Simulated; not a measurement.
# A series in volume ratio on LaC2

Plane-wave density functional theory, PAW datasets, Gaussian smearing 0.05 eV: equation of state, the given cell scaled in volume with shape and atoms relaxed at each volume. The results are calculated, by an electronic-structure code.

The cell before it is scaled or strained (space group Immm, No. 71):
```
LaC2
1.0
     -2.0098     2.4292     2.7156
      2.0098    -2.4292     2.7156
      2.0098     2.4292    -2.7156
C La
2 1
Direct
  0.63250 0.50000 0.13250
  0.36750 0.50000 0.86750
  0.00000 0.00000 0.00000
```

Settings of every row: paw set soft_2; functional r2SCAN; spin treatment none; moment partition spheres; spin axis none; wave cutoff 500 eV; k mesh 12x12x12; symmetry use detected.

Atom hubbard u: 0 on all atoms.

Limits: the cell comes from a prototype or a list of computed structures and needn't be the stable phase.

| row | volume ratio | V (Å³/atom) | energy above given cell (meV per atom) | pressure (GPa) |
| --- | --- | --- | --- | --- |
| 1 | 0.96 | 16.97 | 8.62 | 4.056 |
| 2 | 0.98 | 17.324 | ? | ? |
| 3 | 1 | 17.677 | 0 | 0 |
| 4 | 1.02 | 18.031 | 1.95 | -1.73 |
| 5 | 1.04 | 18.385 | 7.52 | -3.282 |
| 6 | 1.07 | 18.915 | 21.86 | -5.318 |

Question: what energy above given cell and pressure should row 2 give?

Worked fit of energy above given cell. Take u = (V_r/V)^(2/3) − 1 with V_r = 18.031 Å³ an atom, which is twice the finite (Eulerian) strain; such expansions in the strain, on which the Birch-Murnaghan equation of state is built, carry the rest volume and the bulk modulus. The shown rows have u = 0.04126, 0.01331, 0, -0.01288, -0.0314. Least squares give energy above given cell = 1.944 − 290.45 × u + 10957.9 × u² meV per atom; a straight line predicts inner rows, each left out in turn, worse (root mean square 7 against 0.025 meV per atom). The rows lie off it by 0.01, -0.02, 0.01, 0.02, -0.01. Its lowest point lies at u = 0.0133, or V = 17.68 Å³ an atom, and the curvature there gives the bulk modulus with shape and atoms relaxed, B = (4/9)(1 + u)² E″(u)/V = 90.6 GPa. The withheld row has u = 0.02703, so the fit gives 1.944 − 290.45 × (0.02703) + 10957.9 × (0.02703)² = 2.10 meV per atom.

The calculation gave 2.07 meV per atom. The fit lies 0.03 meV per atom (1.4 % of the value, 0.14 % of the column's range) above it; its largest miss of a shown row is 0.02 meV per atom.

Worked fit of pressure. Take u = (V_r/V)^(2/3) − 1 with V_r = 18.031 Å³ an atom, which is twice the finite (Eulerian) strain; such expansions in the strain, on which the Birch-Murnaghan equation of state is built, carry the rest volume and the bulk modulus. The shown rows have u = 0.04126, 0.01331, 0, -0.01288, -0.0314. Least squares give pressure = −1.7298 + 125.446 × u + 357.69 × u² GPa; a straight line predicts inner rows, each left out in turn, worse (root mean square 0.23 against 0.0048 GPa). The rows lie off it by 0.001, -0.003, 0.000, 0.004, -0.002. The pressure vanishes at u = 0.0133, or V = 17.68 Å³ an atom, and there the bulk modulus with shape and atoms relaxed is B = −V dP/dV = (2/3)(1 + u) dP/du = 91.2 GPa. The withheld row has u = 0.02703, so the fit gives −1.7298 + 125.446 × (0.02703) + 357.69 × (0.02703)² = 1.922 GPa.

The calculation gave 1.919 GPa. The fit lies 0.003 GPa (0.032 % of the column's range) above it; its largest miss of a shown row is 0.004 GPa.

Wall-clock times with 3 atoms in the input, where recorded: r2SCAN fixed-volume relaxation (5 runs), 52 to 80 s each; r2SCAN single point, 61 s. They ran on 2 threads of Intel Xeon Platinum 8375C (Ice Lake). Launch command: `dft run input.yaml --threads 2 --pin off --max-ram 3072MiB --backend cpu --events-out ev --progress --plain --runs-dir out`. The times give a sense of scale, and aren't a controlled comparison. The hosts were shared with other jobs. The program was a development build.
